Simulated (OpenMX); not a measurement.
MnPd:

```
CELL_PARAMETERS angstrom
3.11013 0.00000 0.00000
0.00000 3.11013 0.00000
0.00000 0.00000 3.11013
ATOMIC_POSITIONS crystal
Pd 0.50000 0.50000 0.50000
Mn 0.00000 0.00000 0.00000
```

The cell comes from a database or a generator and needn't be the stable form of this composition.

Alike in all runs: program OpenMX 3.8.5; functional PBE; potentials or basis OpenMX 2013 PBE set, Pd7.0-s3p2d2, Mn6.0-s3p2d2, grid cutoff 400 Ry; k mesh 7 × 7 × 7; occupations fermi-dirac, width 0.05 eV.

Starts and where they ended:

```csv
start,free energy over the lowest (meV/atom),net moment (μB),site or absolute moments (μB),gap
"collinear spin, ferromagnetic start of up to 5.5 μB",0.0,4.53,Pd +0.22; Mn +4.31,none (metal or under the smearing width)
"collinear spin, zero start",881.3,0.00,-,none (metal or under the smearing width)
"collinear spin, ferromagnetic start of up to 4 μB",0.0,4.53,Pd +0.22; Mn +4.31,none (metal or under the smearing width)
```

The spin-polarised runs without a constraint all converged, yet they end up to 881 meV/atom apart: a converged run can sit in a state that isn't the lowest. A still lower state may exist.

Caveats: the basis of atomic orbitals isn't converged, which shifts pressures, moduli and gaps.

Run times: 3 timed runs behind this (PBE single point; inputs of 2 atoms) took 3.3 to 3.5 min of wall time each, on one thread of Intel Xeon 6975P-C (Granite Rapids). Launch command: `openmx MnPd.dat -nt 1 > MnPd.std`. The hosts were shared, so the times are rough.
